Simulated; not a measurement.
# CrClO (Pmmn): equation of state

One table from this session's results is given with a row withheld; the runs are named, their logs left out.

Method: DFT r²SCAN, scalar-relativistic, plane waves, PAW.

1 further run of the same task is left out (it didn't finish). Runs told in other sessions of the task aren't counted.

## The system as given

Symmetry: Pmmn, No. 59, orthorhombic system. The conventional cell has a = 3.192 Å, b = 3.861 Å, c = 8.030 Å, α = 90.00°, β = 90.00°, γ = 90.00°. Cl (site symmetry mm2) is surrounded by 2 Cr at 2.33 Å. Cr (site symmetry mm2) has 4 O at 1.98 to 2.03 Å and 2 Cl at 2.33 Å in its first shell of neighbours. O (site symmetry mm2) has 4 Cr at 1.98 to 2.03 Å in its first shell of neighbours.

As a file:

```xyz
6
Lattice="3.1923 0.0000 0.0000 0.0000 3.8605 0.0000 0.0000 0.0000 8.0297" Properties=species:S:1:pos:R:3 pbc="T T T"
Cl    0.0000    1.9303    5.4964
Cl    1.5962    0.0000    2.5332
Cr    0.0000    0.0000    0.8406
Cr    1.5962    1.9303    7.1891
O     1.5962    0.0000    7.6179
O     0.0000    1.9303    0.4117
```

This cell comes from an earlier session at r²SCAN: 16.493 Å³/atom at -0.01 GPa, on a 10×8×4 mesh.

Volume factors to run: 0.980, 1.020, 0.960, 1.040, 1.070.

Set-up of the first run:

The input, input.yaml:

```yaml
crystal:
  lattice:
    - [3.1709114141, 0.0, 0.0]
    - [0.0, 3.8346053091, 0.0]
    - [0.0, 0.0, 7.9757620504]
  atoms:
    - { symbol: Cl, position: [0.0, 0.5, 0.6845138625] }
    - { symbol: Cl, position: [0.5, 0.0, 0.3154861375] }
    - { symbol: Cr, position: [0.0, 0.0, 0.1046844622], spin: 2.69 }
    - { symbol: Cr, position: [0.5, 0.5, 0.8953155378], spin: 2.69 }
    - { symbol: O, position: [0.5, 0.0, 0.9487221871] }
    - { symbol: O, position: [0.0, 0.5, 0.0512778129] }
basis:
  ecutwfc: 500
  ecutrho_ratio: 4
kpoints:
  mp_grid: { grid: [10, 8, 4] }
hamiltonian:
  xc: r2scan
scf:
  occupations: { method: gaussian, width: 0.05 }
output:
  forces: true
  stress: true
  eigenvalues: true
  populations: true
magnetization:
  spin_polarized: true
relax:
  f_tol: 0.01
  max_steps: 40
  cell: { stress_tol: 0.1, fix: [volume] }
```

The run is started by

```sh
$ dft run input.yaml --threads 4 --pin off --max-ram 7168MiB --backend cpu --events-out ev --progress --plain --runs-dir out
```

Steps of the session up to this table: At 0.980 of the relaxed volume; Volume × 1.020; At 0.960 of the relaxed volume; At 1.040 of the relaxed volume; Scaling the volume by 1.070.

One of the session's tables, all rows but one given; the rest of the session is left out.

It belongs to the step «The fit». 

| volume (Å³/atom) | energy (meV/atom) | pressure (GPa) | gap (eV) |
| --- | --- | --- | --- |
| 15.833 | 1.59 | 0.90 | 1.56 |
| 16.163 | 0.33 | 0.35 | 1.57 |
| 16.493 | 0.00 | -0.01 | 1.57 |
| 16.823 | 0.28 | -0.22 | 1.58 |
| 17.153 | ? | ? | ? |
| 17.648 | 2.11 | -0.40 | 1.60 |

Estimate the missing values for volume (Å³/atom) = 17.153.

Worked estimate for «energy (meV/atom)». A straight line through the neighbours (16.823, 0.28) and (17.648, 2.11) gives 0.28 + (2.11 − 0.28) × (17.153 − 16.823) / (17.648 − 16.823) = 1.01; a parabola fitted to 3 rows on both sides gives 0.82.

**Answer.** energy (meV/atom): 0.91; pressure (GPa): -0.33; gap (eV): 1.59. In «energy (meV/atom)» the line misses by +0.10 and the parabola by -0.09.

To keep in mind: Warnings in the runs' records: stability check not made.

Time and hardware: 6 of the runs behind this (inputs of 6 atoms) took 89 s to 2.5 min of wall time each (median 2.1 min), on 4 threads of Arm Neoverse V2. The hosts were shared, and the program was a development build.
